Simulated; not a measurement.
CdO2 (Pa-3) from a database of computed structures was relaxed with 3 functionals, cell and atoms free, the symmetry of the start kept (meshes: PBE 4×4×4, r2SCAN 4×4×4, PBEsol 4×4×4). Calculated for a static, non-magnetic cell.

The PBE result:
```cif
data_structure
_symmetry_space_group_name_H-M 'P 1'
_symmetry_Int_Tables_number 1
_cell_length_a 5.3893
_cell_length_b 5.3893
_cell_length_c 5.3893
_cell_angle_alpha 90.000
_cell_angle_beta 90.000
_cell_angle_gamma 90.000
_cell_volume 156.53
loop_
_atom_site_label
_atom_site_type_symbol
_atom_site_fract_x
_atom_site_fract_y
_atom_site_fract_z
_atom_site_occupancy
Cd1 Cd 0.50000 0.00000 0.00000 1
Cd2 Cd 0.00000 0.00000 0.50000 1
Cd3 Cd 0.00000 0.50000 0.00000 1
Cd4 Cd 0.50000 0.50000 0.50000 1
O1 O 0.08019 0.41981 0.58019 1
O2 O 0.41981 0.58019 0.08019 1
O3 O 0.58019 0.08019 0.41981 1
O4 O 0.91981 0.91981 0.91981 1
O5 O 0.08019 0.08019 0.08019 1
O6 O 0.41981 0.91981 0.58019 1
O7 O 0.58019 0.41981 0.91981 1
O8 O 0.91981 0.58019 0.41981 1
```

It is cubic, Pa-3 (No. 205); conventional cell a = 5.389 Å, 13.04 Å³ an atom. Around Cd lie 6 O at 2.34 Å; around O lie 1 O at 1.50 Å and 3 Cd at 2.34 Å.

(1) Order the functionals by the relaxed volume, smallest first.
A. PBE
B. PBEsol
C. r2SCAN

(2) What lattice does r2SCAN give?

(3) What lattice does PBEsol give?

(4) Held at the r2SCAN cell, what mean stress does PBE find, and does its sign point to its own minimum?

Answers

(1) B (12.40 Å³/atom), C (12.50 Å³/atom), A (13.04 Å³/atom).

(2) a = 5.313 Å; the volume differs by -4.2 % from PBE's. Around Cd lie 6 O at 2.31 Å; around O lie 1 O at 1.49 Å and 3 Cd at 2.31 Å.

(3) a = 5.299 Å; the volume differs by -4.9 % from PBE's. Cd is surrounded by 6 O at 2.30 Å; O is surrounded by 1 O at 1.48 Å and 3 Cd at 2.30 Å.

(4) Yes. PBE +5.10 GPa, and its relaxed volume is +4.4 % from r2SCAN's. Compression counts positive, so a positive stress asks for a larger cell.

Wall times with 12 atoms in the input: PBE band structure, 26 s; PBEsol relaxation, 32 s; r2SCAN relaxation, 38 s; PBE relaxation, 46 s. They ran on one NVIDIA H100 GPU, with 2 threads of AMD EPYC 7R13 (Zen 3). This isn't a like-for-like benchmark. The hosts were shared, so the times are rough. The program was a development build.
